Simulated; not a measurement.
# One structure type, several compounds

The calculation used DFT, PBEsol, all-electron LAPW, scalar-relativistic.

All compounds have space group P6_3mc with 4 atoms in the primitive cell. V0, B0 and B0′ come from third-order Birch–Murnaghan fits to pressures at five volumes, with shape and internal coordinates held; prototypes and MP cells needn't be known phases. No run is spin-polarised.

No spin–orbit coupling, which matters for the heavy atoms here.

CdS: Cd 2b (0.333 0.667 0.000), S 2b (0.333 0.667 0.385); shape as in a = 4.13 Å, b = 4.13 Å, c = 6.75 Å, α = 90.00°, β = 90.00°, γ = 120.00°; COD 9008862, reported, may be off; 7×7×4 mesh, smearing 0.01 eV; no spin
ZnS: Zn 2b (0.333 0.667 0.000), S 2b (0.333 0.667 0.385); shape as in a = 3.81 Å, b = 3.81 Å, c = 6.23 Å, α = 90.00°, β = 90.00°, γ = 120.00°; COD 9008878, reported, may be off; 8×8×5 mesh, smearing 0.03 eV; no spin
MgTe: Mg 2b (0.333 0.667 0.000), Te 2b (0.333 0.667 0.370); shape as in a = 4.54 Å, b = 4.54 Å, c = 7.39 Å, α = 90.00°, β = 90.00°, γ = 120.00°; COD 1538744, reported; 9×9×5 mesh, smearing 0.03 eV; no spin
AlN: Al 2b (0.333 0.667 0.000), N 2b (0.333 0.667 0.385); shape as in a = 3.11 Å, b = 3.11 Å, c = 4.98 Å, α = 90.00°, β = 90.00°, γ = 120.00°; COD 9008860, reported; 11×11×6 mesh, smearing 0.02 eV; no spin
SiC: Si 2b (0.333 0.667 0.000), C 2b (0.333 0.667 0.385); shape as in a = 3.08 Å, b = 3.08 Å, c = 5.05 Å, α = 90.00°, β = 90.00°, γ = 120.00°; COD 9008875, reported; 15×15×8 mesh, smearing 0.08 eV; no spin
MgSe: Mg 2b (0.667 0.333 0.498), Se 2b (0.667 0.333 0.877); shape as in a = 4.22 Å, b = 4.22 Å, c = 6.82 Å, α = 90.00°, β = 90.00°, γ = 120.00°; MP-relaxed cell mp-1018040; 7×7×4 mesh, smearing 0.01 eV; no spin

```
compound  V0 (Å³/atom)  B0 (GPa)  B0′
     CdS         24.76         ?  4.6
     ZnS         19.27        78  4.5
    MgTe             ?        36  4.1
     AlN         10.45         ?  3.9
     SiC         10.35       221  3.9
    MgSe         26.15        48  4.1
```

(1) Give the missing entry: row "MgTe", column "V0 (Å³/atom)".

(2) What belongs in the row "CdS", column "B0 (GPa)"?

(3) Give the missing entry: row "AlN", column "B0 (GPa)".

Answers

(1) 33.40.

(2) 61.

(3) 201.

Cost: 46 timed runs behind this (inputs of 4 atoms) took 15 s to 2.2 min of wall time each (median 35 s), on one thread of various AMD EPYC, Arm Neoverse and Intel Xeon processors. Launch command: `dft run input.yaml --threads 1 --pin off --max-ram 6144MiB --backend cpu --events-out ev --progress --plain --runs-dir out`. The hosts were shared, and the program was a development build.
